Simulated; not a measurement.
The system is LaTe.

```
La Te
1.0
     0.00000    3.21800    3.21800
     3.21800    0.00000    3.21800
     3.21800    3.21800    0.00000
La Te
1 1
Direct
  0.00000 0.00000 0.00000
  0.50000 0.50000 0.50000
```

- Program: an electronic-structure code
- Task: relaxation of cell and atoms
- Functional: PBEsol
- Potentials or basis: built-in PAW
- Cutoff: 420 eV (not typed: the program's choice for these potentials)
- k mesh: 7 × 7 × 7
- Occupations: fermi-dirac, width 0.05 eV
- Spin: no spin polarisation
- Hubbard terms: La f U = 1 eV

At the start: volume 33.32 Å³/atom.

Where does the relaxation end?

It ends after 4 steps and the volume is 32.72 Å³/atom (-1.8 %); space group Fm-3m (No. 225, to 0.05 Å).

Step by step:
```tsv
step	energy change (eV)	largest force (eV/Å)	volume (Å³)
1	0.0000	0.0000	66.65
2	-0.0019	0.0000	64.47
3	-0.0045	0.0000	65.44
4	-0.0044	0.0000	65.44
```

Final structure:
```cif
data_structure
_symmetry_space_group_name_H-M 'P 1'
_symmetry_Int_Tables_number 1
_cell_length_a 4.5233
_cell_length_b 4.5233
_cell_length_c 4.5233
_cell_angle_alpha 60.000
_cell_angle_beta 60.000
_cell_angle_gamma 60.000
_cell_volume 65.44
loop_
_atom_site_label
_atom_site_type_symbol
_atom_site_fract_x
_atom_site_fract_y
_atom_site_fract_z
_atom_site_occupancy
La1 La 0.00000 0.00000 0.00000 1
Te1 Te 0.50000 0.50000 0.50000 1
```

Caveat: the magnetic or orbital state may not be the lowest; the plane-wave basis is chosen anew once the cell has moved, so the energies of steps on either side of that aren't comparable; U without spin polarisation on a metal has little footing; the PAW data sets come from PBE, with cores solved anew for the run's functional, which leaves a small shift of forces and pressure; the U is typed as a test and isn't derived for this compound.

Run time: the PBEsol+U cell relaxation behind this (2 atoms in its input) took 5.3 s of wall time on 2 threads of AMD EPYC 7R13 (Zen 3), with a peak memory of 0.44 GiB. Command: `dft run input.yaml --threads 2 --pin off --max-ram 5632MiB --backend cpu --events-out ev --progress --plain --runs-dir out`. The host was shared, and the program was a development build.
